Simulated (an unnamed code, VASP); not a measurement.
**One calculation of Ca, two programs**

```xyz
2
Lattice="4.0834 0.0000 0.0000 -2.0417 3.5363 0.0000 0.0000 0.0000 6.6894" Properties=species:S:1:pos:R:3 pbc="T T T"
Ca    0.0000    2.3576    1.6724
Ca    2.0417    1.1788    5.0171
```

Alike in both runs: task relaxation of cell and atoms; functional PBEsol; k mesh 10 × 10 × 5; occupations fermi-dirac, width 0.05 eV; no spin polarisation.

```csv
,VASP,unnamed code
version,VASP 6.6.1,unnamed code
potentials or method,"VASP PAW PBE potentials, release 64 (Ca_sv), cutoff 600 eV","all-electron LAPW, scalar-relativistic"
```

```tsv
	VASP	unnamed code	unnamed code less VASP
relaxed volume (Å³/atom)	40.86	40.77	-0.092
relaxed cell length with the largest relative difference (Å)	3.841	3.838	-0.0031
energy change over the relaxation (meV/atom)	-60	-61	-1.3
```

The unnamed code ran all-electron here, so the differences hold the error of VASP's frozen core and of both bases.

Caveats: the volume moved by over 15 % (VASP); the PAW data sets were made with another functional, which shifts forces and pressure a little (VASP).

Run times:

- unnamed code: 14 s of wall time on 1 thread (processor not recorded), started by `dft run input.yaml --threads 1 --pin off --max-ram 2048MiB --backend cpu --events-out ev --progress --plain --runs-dir out`.

Each time is that of a single run on a shared host, so it is rough. The unnamed code's time covers its whole relaxation, of 6 steps. The unnamed code was a development build.
